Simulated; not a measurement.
Crystal: SiS2.

```xyz
6
Lattice="-2.7796 2.7796 4.3370 2.7796 -2.7796 4.3370 2.7796 2.7796 -4.3370" Properties=species:S:1:pos:R:3 pbc="T T T"
S     1.3898    1.5732    3.2527
S     1.5732   -1.3898    5.4212
S     1.2064    4.1694    1.0842
S     1.3898    1.2064   -1.0842
Si    0.0000    0.0000    0.0000
Si    0.0000    2.7796    2.1685
```

The cell comes from a database or a generator and needn't be the stable form of this composition.

Base run:

* Program: an electronic-structure code
* Functional: PBEsol
* Potentials or basis: built-in PAW
* Cutoff: 420 eV
* Density cutoff: 1680 eV
* k mesh: 7 × 7 × 7
* Occupations: fermi-dirac, width 0.05 eV
* Spin: no spin polarisation

Its results: band gap on the k mesh 3.11 eV, indirect (least direct gap 3.22 eV); pressure 0.1 GPa; largest force 0.181 eV/Å.

The run is repeated on the same cell with these changes: functional from PBEsol to LDA. What comes out?

Band gap on the k mesh 3.05 eV, indirect (least direct gap 3.16 eV); pressure -1.6 GPa; largest force 0.058 eV/Å.

LDA binds more tightly than PBEsol, so the same cell stands under less pressure.

Caveats: the PAW data sets come from PBE, with cores solved anew for the run's functional, which leaves a small shift of forces and pressure.

A k mesh can miss the band edges.

Not every run made on this cell is shown here.

Wall times with 6 atoms in the input: PBEsol band structure, 28 s; LDA band structure, 39 s. They ran on one thread of Intel Xeon at 2.3 GHz. Launch command: `dft run input.yaml --threads 1 --pin off --max-ram 3584MiB --backend cpu --events-out ev --progress --plain --runs-dir out`. The times give a sense of scale, and aren't a controlled comparison. The hosts were shared with other jobs. The program was a development build.
